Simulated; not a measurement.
Input file:

```yaml
crystal:
  lattice:
    - [4.684032439, -1.7090080916, -0.0081154543]
    - [4.684032439, 1.7090080916, -0.0081154543]
    - [-3.8485302667, 0.0, 6.8312335181]
  atoms:
    - { symbol: Nb, position: [0.8242051148, 0.8611017501, 0.3033411359] }
    - { symbol: Nb, position: [0.1388982499, 0.1757948852, 0.6966588641] }
    - { symbol: As, position: [0.1226989318, 0.1589228201, 0.0286449176] }
    - { symbol: As, position: [0.8410771799, 0.8773010682, 0.9713550824] }
    - { symbol: As, position: [0.5764276698, 0.613307146, 0.3951064122] }
    - { symbol: As, position: [0.386692854, 0.4235723302, 0.6048935878] }
basis:
  ecutwfc: 500
kpoints:
  mp_grid: { grid: [12, 12, 6] }
hamiltonian:
  xc: r2scan
scf:
  occupations: { method: gaussian, width: 0.1 }
output:
  forces: true
  stress: true
  eigenvalues: true
  write_density: true
  write_potential: true
  elf: true
  volumetric_format: npy
relax:
  adjacent_minimum: "off"
  f_tol: 0.005
  max_steps: 80
  cell: { stress_tol: 0.05 }
```

Launched with
```bash
dft run input.yaml --threads 1 --pin off --max-ram 2560MiB --backend cpu --events-out ev --progress --plain --runs-dir out
```

All numbers below come from DFT r2SCAN, scalar-relativistic, plane waves, PAW.

Abridged output (final results; tables in files aren't shown):

```
SCF 5 converged in 4 iterations: F = -28589.231670 eV  dr2 = 5.20e-11
SCF converged after 4 iterations
Free energy (F): -28589.231670 eV
Harris-Foulkes:  -28589.231670 eV  (|F-HF|=3.09e-10)
Internal energy: -28589.229549 eV  (E = F + TS)
E sigma→0 (E₀):  -28589.230609 eV
Entropy (-TS):   -0.002121 eV (-0.353 meV/atom)
Fermi energy:    14.338171 eV
--- Per-component energies (eV) ---
  E_band       = -982.108692
  E_kinetic    = 1202.151422
  E_local      = -7433.833097  (includes V_loc(G=0)·N_el)
  E_nonlocal   = -2441.514255
  E_hartree    = 3897.794087
  E_xc         = -638.914343
  E_vxc        = -814.047482  (∫ρ·V_xc dr)
  E_paw        = -13572.130146  (= ΣΔE_a)
  E_vpaw       = 662.611916  (= ΣTr[D̂ρ^β])
  E_aug_tail   = -0.000015  (compensation charges beyond the density's cutoff)
  E_vtau       = 46.934825  (kinetic-family band-sum trace: ∫τ·v_τ [+ j·A + Jᵃ·Aᵃ] dr)
  E_ewald      = -9596.568709
  E_core_change = -6.214492  (= ΣΔE_core)
  E_smearing   = -0.002121  (= −TS)
--- Forces (eV/Å), atoms counted from 1 ---
  atom   1  Nb     0.00000647    -0.00055979    -0.00117206
  atom   2  Nb    -0.00000647    -0.00055979     0.00117206
  atom   3  As    -0.00445391     0.00048652    -0.00034871
  atom   4  As     0.00445391     0.00048652     0.00034871
  atom   5  As    -0.00026547     0.00007338     0.00057849
  atom   6  As     0.00026547     0.00007338    -0.00057849
--- Stress (GPa, compression-positive) ---
       -0.012775       0.000000      -0.001777
        0.000000       0.004565       0.000000
       -0.001777       0.000000      -0.000792
  P = ⅓ Tr σ = -0.0030 GPa (-0.030 kbar)
--- Band table (eV; the first three rows and the last of 242) ---
  k-point 0: bands = ["-42.5323", "-42.5023", "-22.0633", "-21.9991", "-21.9944", "-21.9781", "-21.9473", "-21.9130", "-21.8982", "-21.8982", "-21.8912", "-21.8673", "-21.7200", "-21.7067", "-21.7031", "-21.6991", "-21.6894", "-21.6776", "-21.6768", "-21.6759", "-21.6686", "-21.6536", "-18.0562", "-17.9238", "-17.8953", "-17.8239", "-17.7939", "-17.7225", "0.0061", "1.9233", "3.8676", "5.4938", "8.1850", "9.0914", "9.4784", "11.5936", "12.2548", "12.4034", "12.4509", "12.5296", "13.2039", "13.3498", "14.0531", "15.1940", "15.6965", "16.2303", "17.2653", "17.5429", "17.9589", "18.2273", "19.1330", "19.6015"]
  k-point 1: bands = ["-42.5322", "-42.5024", "-22.0633", "-21.9991", "-21.9944", "-21.9781", "-21.9473", "-21.9130", "-21.8982", "-21.8982", "-21.8912", "-21.8673", "-21.7199", "-21.7067", "-21.7031", "-21.6991", "-21.6894", "-21.6776", "-21.6768", "-21.6759", "-21.6686", "-21.6536", "-18.0516", "-17.9264", "-17.8944", "-17.8246", "-17.7932", "-17.7257", "0.0823", "1.7400", "3.9561", "5.5003", "8.2601", "9.2436", "9.4613", "11.6481", "11.9062", "12.1519", "12.5904", "12.6449", "13.3270", "13.3530", "13.8281", "15.3306", "15.8474", "15.9527", "17.2530", "17.4229", "18.0112", "18.2566", "19.1286", "19.7344"]
  k-point 2: bands = ["-42.5320", "-42.5026", "-22.0633", "-21.9991", "-21.9944", "-21.9782", "-21.9473", "-21.9130", "-21.8983", "-21.8982", "-21.8912", "-21.8673", "-21.7199", "-21.7067", "-21.7031", "-21.6991", "-21.6894", "-21.6776", "-21.6768", "-21.6758", "-21.6686", "-21.6537", "-18.0416", "-17.9321", "-17.8926", "-17.8260", "-17.7918", "-17.7322", "0.2861", "1.3562", "4.0951", "5.5101", "8.5003", "9.2849", "9.7028", "11.1919", "11.8522", "12.0977", "12.5623", "12.5693", "13.2469", "13.5945", "13.6750", "14.9346", "16.1134", "16.2270", "17.0967", "17.2249", "17.8332", "18.2672", "19.2036", "19.4487"]
  k-point 241: bands = ["-42.5318", "-42.5024", "-22.0722", "-22.0366", "-21.9668", "-21.9559", "-21.9360", "-21.9290", "-21.9028", "-21.8942", "-21.8799", "-21.8756", "-21.7163", "-21.7091", "-21.7029", "-21.7003", "-21.6874", "-21.6812", "-21.6781", "-21.6775", "-21.6634", "-21.6527", "-18.0541", "-17.9494", "-17.8891", "-17.8279", "-17.7944", "-17.7241", "1.7289", "1.7293", "2.9353", "3.2012", "8.5231", "8.7198", "11.8517", "12.2980", "12.3110", "12.4426", "12.6267", "13.3496", "13.5232", "13.6528", "14.3683", "14.9120", "15.6188", "15.8772", "16.3638", "17.4435", "17.4904", "17.5343", "18.2683", "18.9299"]
--- Relaxed structure (4 steps of the walk, 3 accepted, 1 SCFs on fresh bases) ---
  F+E_penalty+E_count = -28589.23166955 eV   max|allowed force component| = 4.454e-3 eV/Å   (the final SCF, on the basis selected at the relaxed cell)
  cell:  # Å, volume = 109.3036 Å³
    - [4.68731815, -1.70796101, -0.00616515]
    - [4.68731815, 1.70796101, -0.00616515]
    - [-3.84838489, 0.0, 6.83162458]
  atoms:
    - { symbol: Nb, position: [0.82435655, 0.86104621, 0.30348347] }
    - { symbol: Nb, position: [0.13895378, 0.17564344, 0.69651652] }
    - { symbol: As, position: [0.12231788, 0.15894686, 0.02861801] }
    - { symbol: As, position: [0.84105313, 0.87768211, 0.97138198] }
    - { symbol: As, position: [0.57647965, 0.61316101, 0.39491687] }
    - { symbol: As, position: [0.38683898, 0.42352034, 0.60508312] }
```

The relaxation met its thresholds.

Time: 10 min on 1 thread of Intel(R) Xeon(R) 6975P-C (Granite Rapids), with other jobs on the host, peak memory 1.6 GiB.